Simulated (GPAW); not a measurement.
A run of GPAW 26.7.0 is set up as follows.

Contents of run.py:

```python
from ase import Atoms
from ase.dft.bandgap import bandgap
from ase.io import write
from ase.units import GPa
from gpaw import GPAW, PW

atoms = Atoms(['Er', 'Ge', 'Ge', 'Al', 'Al'],
              cell=[[4.2222385088, 0.0, 0.0],
                    [-2.1111192544, 3.6565658095, 0.0],
                    [0.0, 0.0, 6.56608415]],
              scaled_positions=[[0.0, 0.0, 0.0],
                                [0.3333333333, 0.6666666667, 0.25666414],
                                [0.6666666667, 0.3333333333, 0.74333586],
                                [0.3333333333, 0.6666666667, 0.64592182],
                                [0.6666666667, 0.3333333333, 0.35407818]],
              pbc=True)
atoms.set_initial_magnetic_moments([3.0, 0.0, 0.0, 0.0, 0.0])

calc = GPAW(mode=PW(800),
            xc='LDA',
            kpts={'size': (5, 5, 3), 'gamma': True},
            occupations={'name': 'fermi-dirac', 'width': 0.05},
            nbands=36,
            convergence={'density': 1e-05, 'energy': 1e-05},
            maxiter=150,
            txt='gpaw.txt')
atoms.calc = calc
energy = atoms.get_potential_energy()
forces = atoms.get_forces()
stress = atoms.get_stress()
calc.write('gs.gpw')
write('result.traj', atoms)
print(f'Energy: {energy:.6f} eV')
print('Forces (eV/A):')
print(forces.round(4))
print('Stress (GPa):', (stress / GPa).round(3))
print('Moments:', calc.get_magnetic_moments().round(3))
print('Fermi level:', round(calc.get_fermi_level(), 4), 'eV')
print(f'Gap: {bandgap(calc)[0]:.4f} eV, direct: {bandgap(calc, direct=True)[0]:.4f} eV')

path = atoms.cell.bandpath('GMKGALHA,LM,KH', npoints=100, eps=1e-4)
bs_calc = calc.fixed_density(kpts=path, symmetry='off', nbands=57,
                             convergence={'bands': 'CBM+6.0', 'eigenstates': 1e-6}, txt='bands.txt')
bs = bs_calc.band_structure()
bs.write('bs.json')
print(f'Gap on the path: {bandgap(bs_calc)[0]:.4f} eV')
```

Potentials or basis: the program's PAW data sets (release 1.2.1) made for this functional, pw.

Run with:

```console
$ OMP_NUM_THREADS=1 python run.py
```

Question: Predict the pressure.

Answer: -1.3 GPa.

Question: Estimate the net moment.

Answer: 2.43 μB per cell.

Question: What does it give for the site moments?

Answer: Er +2.39; Ge +0.00; Al +0.00 μB.

Stress tensor (GPa, compression positive):
```
-1.88  0.00  0.00
 0.00 -1.88  0.00
 0.00  0.00 -0.13
```

Caveat: one-centre terms of the f shell are cut off; the magnetic or orbital state may not be the lowest; spin-orbit coupling is left out, which moves the levels of the heavy elements; without U or exact exchange the f levels are misplaced, which can close gaps and shift moments and volumes. The state reached can hang on the start; a lower one may exist.

Timing: the LDA band structure behind this (5 atoms in its input) took 14 min of wall time on one thread of Arm Neoverse V1. The host was shared with other jobs.
